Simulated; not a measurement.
# LiSi (Fd-3m) in the unnamed code: convergence with scf exx energy threshold

Aim: find how far scf exx energy threshold must go before the results for LiSi settle, at HSE06. This setting moves, with any that are tied to it; all else stays.

All numbers are computed with the unnamed code; they aren't measurements. Logs are shortened: lines on timing, memory, paths and dates and some standing lists are left out, and cuts for length are marked.

## Step 1: The structure

It takes space group Fd-3m (No. 227, cubic). The conventional cell has a = 6.221 Å, b = 6.221 Å, c = 6.221 Å, α = 90.00°, β = 90.00°, γ = 90.00°. Si (site symmetry -43m) has 4 Si at 2.69 Å and 4 Li at 2.69 Å as nearest neighbours. Li (site symmetry -43m) has 4 Si at 2.69 Å and 4 Li at 2.69 Å as nearest neighbours.

The cell comes from a database or a generator and needn't be the stable form of this composition.

## Step 2: With scf exx energy threshold 0.01

input.yaml reads:

```yaml
crystal:
  lattice:
    - [0.0, 3.110605, 3.110605]
    - [3.110605, 0.0, 3.110605]
    - [3.110605, 3.110605, 0.0]
  atoms:
    - { symbol: Si, position: [0.5, 0.5, 0.5] }
    - { symbol: Si, position: [0.75, 0.75, 0.75] }
    - { symbol: Li, position: [0.25, 0.25, 0.25] }
    - { symbol: Li, position: [0.0, 0.0, 0.0] }
hamiltonian:
  xc: hse06
  pseudopotentials: { kind: paw }
kpoints:
  mp_grid: { grid: [4, 4, 4] }
scf:
  occupations: { method: methfessel_paxton, width: 0.1 }
  exx: { energy_threshold: 0.01 }
output:
  forces: true
  stress: true
  eigenvalues: true
```

Potentials or basis: unnamed-code PAW.

Run with:

```bash
$ dft run input.yaml --threads 2 --pin off --max-ram 5632MiB --backend cpu --events-out ev --progress --plain --runs-dir out
```

What it wrote:

```text
Warning: output.stress: scf.convergence.dr2_threshold = 1e-7 eV (the SCF's general default) is looser than the 4e-10 eV advised for a printed stress (1e-10 eV for each atom of the cell: 4). What an SCF threshold leaves in a stress goes as its square root, and in the free energy as the threshold itself, and one threshold admits the most on a small cell: of the crystals measured, under no hybrid functional and no lock of the moments, on runs that ended without the residual-converged pass, on stresses that held no estimate of that error, the worst erred by over 100 MPa in a component at 1e-7 eV an atom and by under 5 at 1e-10. Set scf.convergence.dr2_threshold to 4e-10 eV or tighter. The threshold is an SCF's pass mark: one that does not reach it within its budget of iterations ends unconverged, or closes short of it on a stop that the run arms, and scf.convergence.dr2_threshold's page says what that costs each kind of run
Warning: output.stress: scf.exx.energy_threshold = 1e-2 eV is looser than the 4e-8 eV advised for a stress under a hybrid functional (1e-8 eV for each atom of the cell: 4). Every SCF of the exchange loop can meet its threshold on dr2 while the loop round them stops early: no threshold on dr2 bounds what that leaves in the stress. Set scf.exx.energy_threshold to 4e-8 eV or tighter. The threshold is the loop's pass mark: a loop that does not reach it within its budget of cycles ends unconverged, and scf.exx.energy_threshold's page has the law
Warning: RAYON_NUM_THREADS=2 ignored (pool sized by the plan → 2); use --threads N
Engine: dft, aarch64-unknown-linux-gnu
Pseudopotentials: kind: paw
Pseudopotential: Si, paw, valence charge 4, recommended cutoff 420 eV (normal), Si.paw
Pseudopotential: Li, paw, valence charge 3, recommended cutoff 420 eV (normal), Li.paw
Functional definition: HSE06
  parameter a = 0.25
  parameter omega = 0.11/bohr
  exchange = pbe_x - a*pbe_x_sr(omega) + a*exact_x_sr(omega)
  correlation = pbe_c
Crystal: 4 atoms, lattice volume = 60.196 Å³
Basis set: ecut = 420 eV, 1243 PW (Γ), exchange–correlation on 60×60×60 points (8 copies of the dense FFT grid, shifted against one another)
Bands: 11, of which v1, the nominal top of the filled ones, is band 7 counted from 1 (6 counted from 0)
Symmetry: 48 space group operations
Space group: Fd-3m (ITA 227), of the structure as read, at distance tolerance 3.9e-5 Å
k-points: 8 of 64
Non-local potential: Si, projectors of the file, l = 0: 2, l = 1: 2, l = 2: 2
Non-local potential: Li, projectors of the file, l = 0: 3, l = 1: 2, l = 2: 1
PAW form: soft (Blöchl's): semilocal exchange-correlation on the pseudo side does not see the compensation charge
PAW frozen core: Si, regenerated for the run's functional, and the local potential with it (the file was generated under x = pbe(κ = 0.804, μ = 0.2195149727645171), c = pbe(β = 0.06672455060314922))
PAW one-centre angular grid: Si, 110 points (default); XC on 64 Gauss nodes
PAW one-centre angular grid: Li, 110 points (default); XC on 96 Gauss nodes
Initial density: superposition of atomic densities (neutral atoms: chi_scale 0, normalization atom), corrected by the library's trained network
Initial wavefunctions: pseudopotential atomic-orbital guess
Functional: x = pbe(κ = 0.804, μ = 0.2195149727645171), c = pbe(β = 0.06672455060314922), warm-up for x = pbe(κ = 0.804, μ = 0.2195149727645171) + 0.25 (exact − pbe) at short range (hse, ω = 0.20786987370883472 Å⁻¹), c = pbe(β = 0.06672455060314922); HSE06 as pw.x's `hse` composes it (authors' and Libxc's form: `xc: wpbeh`)
SCF iter   1: F=—  HF=-1681.111196 eV  |F-HF|=—  |Δ(HF+E_count)|=         —  Δρ=1.23e-3  dr2=1.80e-3  ethr=1.77e-3  ⟨swp⟩=6.9  Hψ=411  notcnv=0
preconditioner: auto → none  [insulator: Δε(μ)=0.258 eV  Ē_g=7.437 eV  σ=0.100 eV  W_gap=1.02  n_scr=14 (ndim 8)  ℏωp=15.1 eV  f_vac=0.000  D(μ)=0.45/eV (n_scr^D=0)]
iter 2 solved again at ethr=8.79e-7 eV; its pass at ethr=1.29e-5 eV (dr2=1.23e-4 eV) is discarded
[... 19 lines left out ...]
hybrid outer 1: dexx = +1.443e-3 eV, tail = 3.07e-6 eV
Exchange kernel: α = 0.2500, screened, ω = 0.2079 Å⁻¹, Wigner–Seitz truncation, v(0) = 1037.2877 eV·Å³, q-mesh 4×4×4, nearest image of the exchange supercell L = 17.60 Å, pair-density grid 20×20×20, without the augmentation charges, whose exchange is taken in its separable form by FFT convolution over the k-point mesh (sized by the pseudopotential files, 25×25×25 at the most), smooth part of the exact exchange by density-matrix convolution
Frozen-core exchange: fock
SCF iter   1: F=—  HF=-1681.930004 eV  |F-HF|=—  |Δ(HF+E_count)|=         —  Δρ=9.94e-6  dr2=1.22e-7  ethr=1.10e-7  ⟨swp⟩=5.0  Hψ=242  notcnv=0
preconditioner: auto → none  [insulator: Δε(μ)=0.388 eV  Ē_g=8.487 eV  σ=0.100 eV  W_gap=1.02  n_scr=14 (ndim 8)  ℏωp=15.1 eV  f_vac=0.000  D(μ)=-0.09/eV (n_scr^D=0)]
SCF iter   2: F=-1681.930004 eV  HF=-1681.930004 eV  |F-HF|=7.43e-10  |Δ(HF+E_count)|=   2.86e-8  S|Δr|=    0.00e0  Δρ=3.39e-6  dr2=3.17e-9  ethr=5.84e-10  ⟨swp⟩=3.4  Hψ=194  notcnv=0
SCF 3 converged in 2 iterations: F = -1681.930004 eV  dr2 = 3.17e-9
  Residual-converged pass: ⟨swp⟩=3.0  Hψ=176  notcnv=0  max |occ|·‖R‖ = 6.6e-6 eV (tolerance 6.7e-6 eV)  dr2=3.12e-9  dr2_onsite=8.52e-10  max |Δocc| = 1.7e-12
hybrid outer 2: dexx = +1.202e-8 eV, tail = 8.91e-9 eV, Δε = 1.27e-3 eV (about 9.15e-5 eV left of the loop's levels)
hybrid SCF converged: 2 outer / 7 inner (+5 warm-up), last move |dexx| = 1.20e-8 eV, tail = 8.91e-9 eV
Stability not checked: this state was not tested for a lower state beside it, because the functional holds exact exchange (a hybrid, or Hartree-Fock), whose exchange loop this test does not read (fock_operator; see scf.lower_state_search)
Free energy (F): -1681.930004 eV
Frozen-core exchange: fock
Harris-Foulkes:  -1681.930004 eV  (|F-HF|=7.43e-10)
Internal energy: -1681.930640 eV  (E = F + TS)
E sigma→0 (E₀):  -1681.930163 eV
Entropy (-TS):   0.000636 eV (0.159 meV/atom)
Fermi energy:    6.268998 eV
Step filling:    the computed levels leave a gap of 0.3878 eV = 3.9 smearing widths at the electron count; against every level under it full and every level over it empty, smearing changes F+E_penalty+E_count by +0.079 meV and its σ→0 estimate by -0.080 meV
--- Per-component energies (eV) ---
  E_band       = -167.300395
  E_kinetic    = 121.614353
  E_local      = -242.631213  (includes V_loc(G=0)·N_el)
  E_nonlocal   = -16.008106
  E_hartree    = 70.469502
  E_xc         = -107.840188
  E_vxc        = -98.946810  (∫ρ·V_xc dr)
  E_exx        = -32.918019  (= α·E_x^exact, valence–valence)
  E_paw        = -1057.707794  (= ΣΔE_a)
  E_vpaw       = -6.431775  (= ΣTr[D̂ρ^β])
  E_aug_tail   = 0.000041  (compensation charges beyond the density's cutoff)
  E_ewald      = -416.790980
  E_core_change = -0.118233  (= ΣΔE_core)
  E_smearing   = 0.000636  (= −TS)
  E_closure    = -0.000002  (closes the sum)
  Σ components = -1681.930004   (vs F -1681.930004, Δ=2.27e-13)
--- Forces (eV/Å), atoms counted from 1 ---
  atom   1  Si    -0.00000000     0.00000000    -0.00000000
  atom   2  Si    -0.00000000     0.00000000    -0.00000000
  atom   3  Li     0.00000000    -0.00000000     0.00000000
  atom   4  Li     0.00000000    -0.00000000     0.00000000
  max |Σ_I F_I| component: 1.79e-16 eV/Å
--- Stress (GPa, compression-positive) ---
       -1.589547       0.000000       0.000000
       -0.000000      -1.589547       0.000000
       -0.000000      -0.000000      -1.589547
  P = ⅓ Tr σ = -1.5895 GPa (-15.895 kbar)
--- Band table (eV; the first three rows and the last of 8) ---
  k-point 0: bands = ["-43.8725", "-43.8237", "-6.3697", "4.5197", "4.7376", "4.7376", "4.7376", "6.0912", "6.0912", "6.0912", "11.0290"]
  k-point 1: bands = ["-43.8672", "-43.8285", "-5.7811", "0.4652", "3.8898", "3.8898", "4.8710", "6.9387", "6.9387", "9.6794", "9.9187"]
  k-point 2: bands = ["-43.8600", "-43.8353", "-4.7522", "-1.9050", "3.5151", "3.5151", "4.4962", "6.4790", "6.4790", "11.6120", "12.8621"]
  k-point 7: bands = ["-43.8474", "-43.8474", "-3.0980", "-3.0980", "1.1149", "1.1149", "7.4150", "7.4150", "8.8754", "8.8754", "13.0264"]
```

Wall time 6.3 s (2 threads of Arm Neoverse V2, shared host); peak memory 0.62 GiB.

Results:

| Item | Value |
| --- | --- |
| Free energy | -1681.9300 eV |
| Pressure | -1.6 GPa |
| Band gap on the k mesh | none (metal or under the smearing width) |

## Step 3: With scf exx energy threshold 0.001

Changes to input.yaml since step 2:

```diff
@@ -17,3 +17,3 @@
   occupations: { method: methfessel_paxton, width: 0.1 }
-  exx: { energy_threshold: 0.01 }
+  exx: { energy_threshold: 0.001 }
 output:
```

Potentials or basis: unnamed-code PAW.

Run with:

```bash
$ dft run input.yaml --threads 2 --pin off --max-ram 5632MiB --backend cpu --events-out ev --progress --plain --runs-dir out
```

Wall time 6.2 s (2 threads of Arm Neoverse V2, shared host); peak memory 0.61 GiB.

Results:

```yaml
Free_energy: -1681.9300 eV
Pressure: -1.6 GPa
Band_gap_on_the_k_mesh: none (metal or under the smearing width)
```

## Step 4: With scf exx energy threshold 0.0001

Changes to input.yaml since step 3:

```diff
@@ -17,3 +17,3 @@
   occupations: { method: methfessel_paxton, width: 0.1 }
-  exx: { energy_threshold: 0.001 }
+  exx: { energy_threshold: 0.0001 }
 output:
```

Run with:

```bash
$ dft run input.yaml --threads 2 --pin off --max-ram 5632MiB --backend cpu --events-out ev --progress --plain --runs-dir out
```

It took 6.3 s on 2 threads of Arm Neoverse V2, shared host; peak memory 0.61 GiB.

What came out:

- Free energy: -1681.9300 eV
- Pressure: -1.6 GPa
- Band gap on the k mesh: none (metal or under the smearing width)

## Step 5: With scf exx energy threshold 1e-05

Changes to input.yaml since step 4:

```diff
@@ -17,3 +17,3 @@
   occupations: { method: methfessel_paxton, width: 0.1 }
-  exx: { energy_threshold: 0.0001 }
+  exx: { energy_threshold: 1.0e-05 }
 output:
```

Run with:

```bash
$ dft run input.yaml --threads 2 --pin off --max-ram 5632MiB --backend cpu --events-out ev --progress --plain --runs-dir out
```

Run time: 6.3 s. Hardware: 2 threads of Arm Neoverse V2, shared host; peak memory 0.61 GiB.

It converged, with:

* Free energy: -1681.9300 eV
* Pressure: -1.6 GPa
* Band gap on the k mesh: none (metal or under the smearing width)

## Step 6: With scf exx energy threshold 1e-06

Changes to input.yaml since step 5:

```diff
@@ -17,3 +17,3 @@
   occupations: { method: methfessel_paxton, width: 0.1 }
-  exx: { energy_threshold: 1.0e-05 }
+  exx: { energy_threshold: 1.0e-06 }
 output:
```

Potentials or basis: unnamed-code PAW.

Run with:

```bash
$ dft run input.yaml --threads 2 --pin off --max-ram 5632MiB --backend cpu --events-out ev --progress --plain --runs-dir out
```

It took 6.3 s on 2 threads of Arm Neoverse V2, shared host; peak memory 0.62 GiB.

Results (log left out):

* Free energy: -1681.9300 eV
* Pressure: -1.6 GPa
* Band gap on the k mesh: none (metal or under the smearing width)

## Step 7: With scf exx energy threshold 1e-07

Changes to input.yaml since step 6:

```diff
@@ -17,3 +17,3 @@
   occupations: { method: methfessel_paxton, width: 0.1 }
-  exx: { energy_threshold: 1.0e-06 }
+  exx: { energy_threshold: 1.0e-07 }
 output:
```

Run with:

```bash
$ dft run input.yaml --threads 2 --pin off --max-ram 5632MiB --backend cpu --events-out ev --progress --plain --runs-dir out
```

Run time: 6.3 s. Hardware: 2 threads of Arm Neoverse V2, shared host; peak memory 0.62 GiB.

It converged, with:

```
Free energy            : -1681.9300 eV
Pressure               : -1.6 GPa
Band gap on the k mesh : none (metal or under the smearing width)
```

## Step 8: Result

```csv
scf exx energy threshold,"energy less the tightest run, at zero smearing (meV/atom)",SCF cycles,CPU time (s),peak memory (GiB)
0.01,0.00,12,12,0.62
0.001,0.00,12,12,0.61
0.0001,0.00,12,12,0.61
1e-05,0.00,12,12,0.61
1e-06,0.00,12,12,0.62
1e-07,0.00,14,12,0.62
```

Against the tightest run, the energy stays within 1 meV/atom from 0.01 on. The tightest run that finished is the yardstick and may itself not be fully converged.

Caveats: all runs use coarse meshes; the PAW data sets come from PBE, with cores solved anew for the run's functional, which leaves a small shift of forces and pressure; the thresholds are loose for stress.
